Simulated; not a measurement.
MnIr:

```
Ir Mn
1.0
     1.32460    0.76476    4.23986
    -1.32460    0.76476    4.23986
     0.00000   -1.52951    4.23986
Ir Mn
1 1
Direct
  0.00000 0.00000 0.00000
  0.50000 0.50000 0.50000
```

The cell comes from a database or a generator and needn't be the stable form of this composition.

Base run:

```yaml
Program: an electronic-structure code
Functional: PBEsol
Potentials_or_basis: all-electron LAPW, scalar-relativistic
Cutoff: 300 eV (chosen from the basis error)
Basis_error_allowed: 0.001 eV/atom
k_mesh: 12 × 12 × 12
Occupations: fermi-dirac, width 0.05 eV
Spin: collinear spin, ferromagnetic start
Starting_moments: "[0.6, 4.0] μB"
```

Its results: band gap on the k mesh none (metal or under the smearing width); pressure -7.7 GPa; net moment 1.20 μB per cell; site moments Ir -0.06; Mn +1.26 μB.

**Question.** The run is repeated on the same cell with these changes: hubbard terms from none to Ir d U = 6 eV, Mn d U = 6 eV. What comes out?

**Answer.** Band gap on the k mesh none (metal or under the smearing width); pressure 48.1 GPa; net moment 4.87 μB per cell; site moments Ir +0.36; Mn +4.40 μB.

Caveats: the moment fell far below its start of 4 μB, so a state of higher moment may lie lower in energy (some runs); the magnetic state may not be the lowest (some runs); the pressure on the cell as given is tens of GPa (some runs); U is the effective U less J, on atomic orbitals that reach past the spheres (some runs); the U is typed as a test and isn't derived for this compound (some runs).

Cost: of two timed runs behind this (inputs of 2 atoms), the shorter took 1.9 min of wall time and the longer 14 min, on 2 threads of Arm Neoverse V1. Launch command: `dft run input.yaml --threads 2 --pin off --max-ram 6144MiB --backend cpu --events-out ev --progress --plain --runs-dir out`. The hosts were shared, so the times are rough. The program was a development build.
